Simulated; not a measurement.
CrNi (R-3m): the volume from the results

```
CELL_PARAMETERS angstrom
1.24449 0.71851 4.14780
-1.24449 0.71851 4.14780
0.00000 -1.43702 4.14780
ATOMIC_POSITIONS crystal
Cr 0.00000 0.00000 0.00000
Ni 0.50000 0.50000 0.50000
```

The reference geometry is a structure from the Materials Project; nothing is relaxed.

Functional, mesh and filling: r²SCAN, 15×15×15 k mesh, Fermi–Dirac smearing of 0.05 eV. PAW means the program on its default frozen-core files. Site moments are integrated in spheres about the atoms. Start moments (μB): Cr1 3, Ni2 1.5.

The cell is scaled evenly, and every run starts from the same moments. Some of the runs:

| V/V₀ | cell moment (μB) | largest site moment (μB) | F − F(V₀) (meV/atom) |
| --- | --- | --- | --- |
| 0.8 | 0.09 | 0.06 | 403 |
| 0.9 | 0.36 | 0.22 | 61 |
| 1.05 | 0.96 | 0.55 | 33 |

Another run of the series gave cell moment (μB) = 3.37, largest site moment (μB) = 2.49, F − F(V₀) (meV/atom) = 140. At which V/V₀ was it made?
A. 1.18
B. 0.72
C. 0.95
D. 1.1
E. 0.85

A. V/V₀ = 1.18.

Another run of the series gave cell moment (μB) = 0.25, largest site moment (μB) = 0.16, F − F(V₀) (meV/atom) = 186. At which V/V₀ was it made?
A. 1.1
B. 1.18
C. 0.95
D. 0.72
E. 0.85

E. V/V₀ = 0.85.

The whole series:

```json
{"V/V₀": "0.72", "cell moment (μB)": "0.00", "largest site moment (μB)": "0.00", "F − F(V₀) (meV/atom)": "1023"}
{"V/V₀": "0.8", "cell moment (μB)": "0.09", "largest site moment (μB)": "0.06", "F − F(V₀) (meV/atom)": "403"}
{"V/V₀": "0.85", "cell moment (μB)": "0.25", "largest site moment (μB)": "0.16", "F − F(V₀) (meV/atom)": "186"}
{"V/V₀": "0.9", "cell moment (μB)": "0.36", "largest site moment (μB)": "0.22", "F − F(V₀) (meV/atom)": "61"}
{"V/V₀": "0.95", "cell moment (μB)": "0.49", "largest site moment (μB)": "0.29", "F − F(V₀) (meV/atom)": "5"}
{"V/V₀": "1", "cell moment (μB)": "0.70", "largest site moment (μB)": "0.40", "F − F(V₀) (meV/atom)": "0"}
{"V/V₀": "1.05", "cell moment (μB)": "0.96", "largest site moment (μB)": "0.55", "F − F(V₀) (meV/atom)": "33"}
{"V/V₀": "1.1", "cell moment (μB)": "2.96", "largest site moment (μB)": "2.21", "F − F(V₀) (meV/atom)": "92"}
{"V/V₀": "1.18", "cell moment (μB)": "3.37", "largest site moment (μB)": "2.49", "F − F(V₀) (meV/atom)": "140"}
```

The PAW files were made with PBE; the program remakes their cores once for the run's functional and then keeps them frozen. Under strong compression frozen cores are worth checking against an all-electron run. The runs typed with the search for lower states off end where their start leads. r²SCAN is known to give itinerant transition metals moments and polarisation energies that are too large. None of this fixes the real material's magnetic order: only patterns that fit the cell were computed, at zero temperature, with a functional that can overstate moments.

Run times: 9 timed runs behind this (inputs of 2 atoms) needed 59 s to 1.8 min of wall time each (median 77 s), on one thread of Intel Xeon Platinum 8559C (Emerald Rapids). Launch command: `dft run input.yaml --threads 1 --pin off --max-ram 3072MiB --backend cpu --events-out ev --progress --plain --runs-dir out`. The hosts were shared with other jobs. The program was a development build.
